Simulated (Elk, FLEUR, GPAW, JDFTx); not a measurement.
Equation of state of Sn under LDA

Symmetry: Fd-3m, No. 227, cubic system. The conventional cell has a = 6.467 Å, b = 6.467 Å, c = 6.467 Å, α = 90.00°, β = 90.00°, γ = 90.00°. Sn (site symmetry -43m) is surrounded by 4 Sn at 2.80 Å.

This isn't the form of Sn at room conditions, which is tetragonal (white tin).

The cell was scaled at fixed shape and fractions and run with Elk, all-electron APW+lo, large basis; LDA, k mesh 7 × 7 × 7 on the cell of 2 atoms, fermi-dirac occupations of 0.05 eV, no spin polarisation, no spin-orbit coupling. Energies are those that the program minimises, any entropy of the smearing included. For a metal such a mesh isn't converged to the digits shown.

```tsv
V (Å³/atom)	energy over the lowest row (meV/atom)
31.7748	21.805
32.4509	9.830
33.1269	2.721
33.8030	0.000
34.4791	1.052
35.1551	?
35.8312	13.011
```

Q: Fit the third-order Birch-Murnaghan form, give V0, B0 and B′, and predict the energy left open.

A: With y = (V0/V)^(2/3), E = E0 + (9 V0 B0/16) [(y - 1)³ B′ + (y - 1)² (6 - 4y)]. Least squares through the rows shown give V0 = 33.9389 Å³/atom, E0 = -0.095 meV, B0 = 44.46 GPa (1 eV/Å³ = 160.218 GPa) and B′ = 5.12, with a largest miss of 0.019 meV. At V = 35.1551 the form with these constants gives 5.533 meV; the run gave 5.589 meV an atom. Other set-ups at this level, from all their volumes (Å³/atom, GPa): FLEUR, all-electron, FLAPW: V0 33.897, B0 44.81; GPAW, PAW data sets generated for this functional: V0 33.696, B0 45.11; GPAW, HGH pseudopotentials: V0 32.834, B0 45.5; JDFTx, PseudoDojo-SR-LDA-0.4.1-standard: V0 33.909, B0 44.63. Measured volume: 34.16 Å³/atom (arxiv:1703.07488), so the fit lies -0.6 % from it. The runs are for a static lattice.

Wall time of the runs with 2 atoms in the input, where recorded: LDA equation of state in GPAW (2 runs), 1.8 to 2.8 min each on one thread of Arm Neoverse V1. The times give a sense of scale. The hosts were shared, so the times are rough.
